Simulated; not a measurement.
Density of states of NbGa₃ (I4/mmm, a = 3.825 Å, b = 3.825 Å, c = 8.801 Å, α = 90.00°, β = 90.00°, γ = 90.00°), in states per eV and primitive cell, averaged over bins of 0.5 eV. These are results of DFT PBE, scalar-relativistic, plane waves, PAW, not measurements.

Cutoff 420 eV; k points 16×16×16 on the computed 4-atom cell (Γ-centred); Gaussian smearing, width 0.10 eV; no spin polarisation.

The cell is relaxed at this level. The states (both spins) are summed by tetrahedra on a 24×24×24 mesh at the self-consistent density. Energies are bin centres; the table starts no lower than −8 eV and ends at 6 eV, or lower where the solved bands end.

It is a metal at this level.

```csv
E − E_F (eV),total,Nb 4d,Ga 4p,Ga 4s,Nb 5s
-7.80,1.15,0.16,0.45,0.48,0.03
-7.30,0.81,0.12,0.32,0.33,0.01
-6.80,0.76,0.13,0.29,0.31,0.01
-6.30,1.05,0.17,0.38,0.43,0.03
-5.80,1.36,0.24,0.45,0.59,0.04
-5.30,1.10,0.24,0.35,0.46,0.02
-4.80,0.92,0.21,0.30,0.37,0.02
-4.30,0.99,0.22,0.47,0.26,0.03
-3.80,1.63,0.44,0.89,0.21,0.05
-3.30,1.51,0.46,0.80,0.19,0.03
-2.80,2.07,0.71,1.12,0.18,0.02
-2.30,3.40,1.55,1.60,0.17,0.02
-1.80,2.78,1.38,1.21,0.12,0.01
-1.30,2.19,1.33,0.74,0.06,0.01
-0.80,1.20,0.83,0.31,0.03,0.00
-0.30,0.87,0.69,0.15,0.02,0.00
0.20,0.77,0.51,0.17,0.06,0.00
0.70,2.49,1.25,0.71,0.40,0.05
1.20,3.39,2.19,0.73,0.33,0.06
1.70,2.93,1.22,0.96,0.58,0.06
2.20,2.46,0.96,0.72,0.61,0.07
2.70,2.33,0.88,0.70,0.53,0.11
3.20,2.05,0.63,0.78,0.43,0.09
3.70,1.80,0.47,0.74,0.34,0.10
4.20,1.92,0.44,0.88,0.31,0.11
4.70,2.28,0.39,1.18,0.33,0.10
5.20,2.05,0.28,1.22,0.21,0.08
5.70,1.54,0.18,0.93,0.16,0.07
```

The columns after the total are the main Löwdin projections on the occupied valence shells of the potentials; 2 others are left out. The rest of the total lies in those, in shells that are empty in the free atom, which aren't projected, and between the atoms.

Cost: 1 run of about 3.2 core-minutes, on Arm Neoverse V1 (shared hosts).